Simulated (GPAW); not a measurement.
A run of GPAW 26.7.0:

File run.py:

```python
from ase.dft.bandgap import bandgap
from ase.io import read, write
from ase.units import Bohr, GPa
from gpaw import GPAW, PW
from gpaw.elf import elf_from_dft_calculation

atoms = read('TaSe2.xyz')

calc = GPAW(mode=PW(600),
            xc='PBE',
            kpts={'size': (7, 7, 2), 'gamma': True},
            occupations={'name': 'fermi-dirac', 'width': 0.05},
            nbands=45,
            convergence={'density': 1e-05, 'energy': 1e-05},
            maxiter=150,
            txt='gpaw.txt')
atoms.calc = calc
energy = atoms.get_potential_energy()
forces = atoms.get_forces()
stress = atoms.get_stress()
calc.write('gs.gpw')
write('result.traj', atoms)
print(f'Energy: {energy:.6f} eV')
print('Forces (eV/A):')
print(forces.round(4))
print('Stress (GPa):', (stress / GPa).round(3))
print('Fermi level:', round(calc.get_fermi_level(), 4), 'eV')
print(f'Gap: {bandgap(calc)[0]:.4f} eV, direct: {bandgap(calc, direct=True)[0]:.4f} eV')

# fields on the real-space grid
write('density.cube', atoms, data=calc.get_pseudo_density() * Bohr**3)
write('potential.cube', atoms, data=calc.get_electrostatic_potential())
write('elf.cube', atoms, data=elf_from_dft_calculation(calc).data)
```

TaSe2.xyz

```xyz
6
Lattice="3.4300000000 0.0000000000 0.0000000000 -1.7150000000 2.9704671350 0.0000000000 0.0000000000 0.0000000000 12.5829000000" Properties=species:S:1:pos:R:3 pbc="T T T"
Ta     0.0000000000      0.0000000000      9.4371750000
Ta     0.0000000000      0.0000000000      3.1457250000
Se     1.7150000002      0.9901557116     11.0981178000
Se    -0.0000000002      1.9803114234      4.8066678000
Se     1.7150000002      0.9901557116      7.7762322000
Se    -0.0000000002      1.9803114234      1.4847822000
```

Potentials or basis: GPAW PAW data sets (gpaw-data 1.2.1), pw.

Launch:

```bash
$ OMP_NUM_THREADS=1 python run.py
```

Hardware: 1 thread of Arm Neoverse V2, with other jobs on the host.

Q: Estimate the wall time of this run.

A: Run time: 53 s on 1 thread of Arm Neoverse V2, with other jobs on the host, peak memory 0.24 GiB. Counts: scf iterations 12, plane waves 4296, bands 45, k points 16.
